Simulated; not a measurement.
## Mo3S4: field gradients at two levels of theory

Cell: an entry of the Crystallography Open Database (COD), ions relaxed with PBE at fixed cell.

```cif
data_Mo3S4
_symmetry_space_group_name_H-M 'R-3:H'
_symmetry_Int_Tables_number 148
_cell_length_a 9.2000
_cell_length_b 9.2000
_cell_length_c 10.8800
_cell_angle_alpha 90.000
_cell_angle_beta 90.000
_cell_angle_gamma 120.000
loop_
_atom_site_label
_atom_site_type_symbol
_atom_site_symmetry_multiplicity
_atom_site_Wyckoff_symbol
_atom_site_fract_x
_atom_site_fract_y
_atom_site_fract_z
Mo Mo 18 f 0.8225 0.8385 0.3894
S7 S 6 c 0.0000 0.0000 0.2194
S9 S 18 f 0.9690 0.6825 0.4182
```

One atom of each set is listed; the run and its k-mesh use a cell of 14 atoms with edges of 6.43, 6.43, 6.43 Å.

First run. The numbers come from a DFT calculation (PBE, plane waves and PAW, scalar-relativistic, 420 eV cutoff, Γ-centred 6×6×6 k-points, Fermi–Dirac smearing 0.05 eV).

```tsv
site	V_zz (10²¹ V/m²)	η
Mo	2.38	0.61
S7	-1.19	0.00
S9	-4.26	0.88
```

Second run. The same atoms and settings, except that spin–orbit coupling is included (fully relativistic PAW files).

(1) Given the first result, estimate the second.

Results:

(1) 

| site | V_zz | η | change of V_zz |
| --- | --- | --- | --- |
| Mo | 2.38 | 0.60 | 0.00 |
| S7 | -1.19 | 0.00 | 0.00 |
| S9 | -4.26 | 0.88 | 0.00 |

No V_zz moves by more than 0.01.

The run finds no gap above 0.1 eV (a metal, or nearly one), so the gradients can move by 10 % or more with the k-mesh.

Time and hardware: of two timed runs behind this (inputs of 14 atoms), the shorter needed 46 s of wall time and the longer 3.4 min, on 4 threads of Intel Xeon Platinum 8259CL (Skylake/Cascade Lake). Launch command: `dft run input.yaml --threads 4 --pin off --max-ram 8192MiB --backend cpu --events-out ev --progress --plain --runs-dir out`. The hosts were shared, so the times are rough. The program was a development build.
